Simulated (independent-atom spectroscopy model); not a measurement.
VS₂: microprobe k-ratios

Material: VS₂, density 3.479 g/cm³ (from a DFT-relaxed cell). k-ratios are calculated against notional pure-element standards by Monte Carlo with 8000 tracks; absorption is included, secondary fluorescence is not, and H to Be give no line.

Beam 20 keV at normal incidence, take-off angle 40°.

| line | mass share (%) | k-ratio | k / mass fraction | escaping fraction | mean depth (nm) |
| --- | --- | --- | --- | --- | --- |
| V Kα | 44.3 | 0.390 | 0.88 | 0.91 | 740 |
| S Kα | 55.7 | 0.535 | 0.96 | 0.81 | 840 |

Run: 0.95 s of CPU time on 1 thread of Intel(R) Xeon(R) Processor @ 2.60GHz (shared host), peak memory 0.87 GiB. The time includes the standards where they had not yet been cached.
